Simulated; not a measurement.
Working through a calculation of the dielectric tensor and Born charges of CuI, space group P6_3mc

Computed with an electronic-structure code through its Python package.

The script reads `cui.extxyz`:
```text
4
Lattice="4.31 0.0 0.0 -2.155 3.73256949 0.0 0.0 0.0 7.09" Properties=species:S:1:pos:R:3 pbc="T T T"
Cu   -0.00000000    2.48837966    0.00000000
Cu    2.15500000    1.24418983    3.54500000
I    -0.00000000    2.48837966    2.72965000
I     2.15500000    1.24418983    6.27465000
```

At the Python prompt:
```pycon
>>> import dft
>>> import numpy as np
>>> cell = dft.Crystal.from_extxyz('cui.extxyz')
>>> # an insulator: whole occupations
>>> setup = (
...     cell.calculation()
...     .functional('lda')
...     .kpoints(6, 6, 4)
...     .occupations('fixed')
...     .dielectric()
... )
>>> res = setup.run(threads=1, pin='off')
DeckWarning: basis.ecutwfc = 420 eV, auto-derived from the records' recommended cutoffs: set by Cu (normal level)
>>> response = res.dielectric
>>> eps = np.asarray(response.eps_inf)
>>> values = np.linalg.eigvalsh(eps)
>>> print('principal values of eps_inf:', np.round(values, 3))
principal values of eps_inf: [6.332 6.536 6.536]
>>> print('refractive indices:', np.round(np.sqrt(values), 3))
refractive indices: [2.516 2.556 2.556]
>>> for site, z in zip(res.lattice.sites, response.zstar_e):
...     print(f'{site.symbol:2s} Z* trace/3 = {np.trace(z) / 3:+.3f} e')
...
Cu Z* trace/3 = +1.109 e
Cu Z* trace/3 = +1.109 e
I  Z* trace/3 = -1.109 e
I  Z* trace/3 = -1.109 e
>>> print(f'charge neutrality missed by {response.zstar_sum_residual_pre_e:.4f} e before the sum rule')
charge neutrality missed by 0.0022 e before the sum rule
```

Reading the output:
- With fixed filling the reported Fermi level is the top filled level among the k-points of the SCF.
- Averages over directions belong to no single polarisation, least of all in layered crystals.
- Pressure is positive in compression.
- Without a Hubbard U or exact exchange, semilocal functionals often make such 3d compounds metallic or too weakly gapped.
- The starting cell is as deposited in a crystallographic database; the results hold for this polymorph, which needn't be the stable one.
- Warnings are shown shortened and without file and line.
- This is the electronic (clamped-ion) response; a semilocal gap that is too small tends to raise it. The typed mesh is that of the SCF; the response is solved on denser meshes that the run picks.
- Timing: 3 min on 1 thread of Intel(R) Xeon(R) Processor @ 2.30GHz, with other jobs on the host, peak memory 1.4 GiB.
